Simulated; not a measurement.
The system is Si.

```xyz
2
Lattice="0.0000 2.7219 2.7219 2.7219 0.0000 2.7219 2.7219 2.7219 0.0000" Properties=species:S:1:pos:R:3 pbc="T T T"
Si    2.7219    2.7219    2.7219
Si    4.0828    4.0828    4.0828
```

| Item | Value |
| --- | --- |
| Program | unnamed code |
| Task | relaxation of cell and atoms |
| Functional | B3LYP |
| Potentials or basis | built-in PAW |
| Cutoff | 420 eV (not typed: the program's choice for these potentials) |
| k mesh | 4 × 4 × 4 |
| Occupations | fermi-dirac, width 0.05 eV |
| Spin | no spin polarisation |

At the start: volume 20.16 Å³/atom.

Q: How do energy, volume and symmetry change on relaxing?

A: It ends after 4 steps and the volume is 20.73 Å³/atom (+2.8 %); space group Fd-3m (No. 227, to 0.05 Å).

Step by step:
```tsv
step	energy change (eV)	largest force (eV/Å)	volume (Å³)
1	0.0000	0.0000	40.33
2	-0.0087	0.0000	41.23
3	-0.0091	0.0000	41.46
4	-0.0093	0.0000	41.46
```

Final structure:
```
CELL_PARAMETERS angstrom
0.00000 2.74704 2.74704
2.74704 0.00000 2.74704
2.74704 2.74704 0.00000
ATOMIC_POSITIONS crystal
Si 0.50000 0.50000 0.50000
Si 0.75000 0.75000 0.75000
```

Caveat: the k mesh is coarse (spacing up to 0.50 Å⁻¹), so the values aren't converged, least of all with exact exchange; the plane-wave basis is chosen anew once the cell has moved, so the energies of steps on either side of that aren't comparable; the PAW data sets come from PBE, with cores solved anew for the run's functional, which leaves a small shift of forces and pressure.

Timing: the B3LYP cell relaxation behind this (2 atoms in its input) took 32 s on 2 threads of Intel Xeon at 2.5 GHz (Skylake/Cascade Lake), with a peak memory of 0.49 GiB. The command was `dft run input.yaml --threads 2 --pin off --max-ram 5632MiB --backend cpu --events-out ev --progress --plain --runs-dir out`. The host was shared, so the time is rough. The program was a development build.
